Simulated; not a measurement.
Barrier of one jump, Ru in Si$_{2}$Mo

Theory: DFT PBE, scalar-relativistic, plane waves, PAW. Settings: 420 eV cutoff, 4×4×3 k-mesh, shifted by half a step, Gaussian smearing of 0.10 eV, no spin polarisation.

Host crystal, relaxed:

```
CELL_PARAMETERS angstrom
-1.60842 1.60842 3.93651
1.60842 -1.60842 3.93651
1.60842 1.60842 -3.93651
ATOMIC_POSITIONS crystal
Si 0.33510 0.33510 0.00000
Si 0.66490 0.66490 0.00000
Mo 0.00000 0.00000 0.00000
```

In a supercell of 24 host sites, Ru trades places with a neighbouring Mo vacancy, moving 3.22 Å between the relaxed ends. Climbing-image nudged elastic band at fixed cell with images 0 (start) to 6 (end), the path measured over all atoms, converged to 0.05 eV/Å; the order of the saddle wasn't checked, and the small cell leaves errors of about a tenth of an eV.

Supercell rows in host cell vectors: 0 -2 -2; -2 0 -2; 1 1 0. Ru was set at (0.000, 0.000, 0.000) of the host cell.

At the relaxed start Ru has 8 Si at 2.62 Å, 2 Si at 2.64 Å.

(1) What barrier does the band give, and what surrounds the atom at the top?

## Answers

(1) 5.95 eV at image 3, where Ru has 4 Si at 2.32 Å, 4 Si at 3.02 Å.

Cost: 1 run of about 56 core-minutes, on Intel Xeon Processor @ 2.50GHz (Skylake/Cascade Lake) (shared hosts).